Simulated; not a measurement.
MoP2: relaxation of the atoms with PBE

Crystal: MoP2.

```xyz
6
Lattice="1.5817 -5.5985 0.0000 1.5817 5.5985 0.0000 0.0000 0.0000 4.8945" Properties=species:S:1:pos:R:3 pbc="T T T"
Mo    1.5817    4.5513    4.8900
Mo    1.5817   -4.5513    2.4427
P     1.5817   -2.2433    3.4052
P     1.5817    2.2433    0.9579
P     1.5817    0.7739    4.3083
P     1.5817   -0.7739    1.8610
```

The cell is a database's computed one.

The cell isn't the ideal one: strained by -2 %.

```yaml
Program: an electronic-structure code
Task: relaxation of the atoms
Functional: PBE
Potentials_or_basis: built-in PAW
Cutoff: "420 eV (not typed: the program's choice for these potentials)"
k_mesh: 7 × 7 × 5
Occupations: fermi-dirac, width 0.05 eV
Spin: no spin polarisation
```

```json
{"Energy gained by relaxing": "4.0 meV/atom", "Ionic steps": "5", "Pressure after relaxing": "4.4 GPa", "Largest force after relaxing": "0.008 eV/Å", "Band gap on the k mesh": "none (metal or under the smearing width)"}
```

Forces in eV/Å, atoms in the order of the input:
```
Mo   0.000 -0.005 -0.006
Mo   0.000  0.005 -0.006
P    0.000  0.005  0.004
P    0.000 -0.005  0.004
P    0.000  0.004  0.002
P    0.000 -0.004  0.002
```

Stress tensor (GPa, compression positive):
```
2.49 0.00 0.00
0.00 3.57 0.00
0.00 0.00 7.17
```

Step by step:
| step | energy change (eV) | largest force (eV/Å) |
| --- | --- | --- |
| 1 | 0.0000 | 0.5935 |
| 2 | -0.0122 | 0.2658 |
| 3 | -0.0235 | 0.0631 |
| 4 | -0.0238 | 0.0076 |
| 5 | -0.0238 | 0.0076 |

Final structure:
```
Mo P
1.0
     1.58170   -5.59848    0.00000
     1.58170    5.59848    0.00000
     0.00000    0.00000    4.89453
Mo P
2 4
Direct
  0.09299 0.90701 0.99667
  0.90701 0.09299 0.49667
  0.70374 0.29626 0.69752
  0.29626 0.70374 0.19752
  0.43001 0.56999 0.88081
  0.56999 0.43001 0.38081
```

Levels at points of the mesh, in eV from the Fermi level:
| k point | band 21 | band 22 | band 23 | band 24 | band 25 | band 26 | band 27 | band 28 |
| --- | --- | --- | --- | --- | --- | --- | --- | --- |
| (0.00, 0.00, 0.00) | -2.08 | -1.24 | -1.19 | -0.89 | 0.45 | 1.15 | 1.20 | 1.80 |

It took 25 s on 2 threads of Arm Neoverse V2 (shared host), peak memory 0.41 GiB.

Caveat: the thresholds are loose for stress.
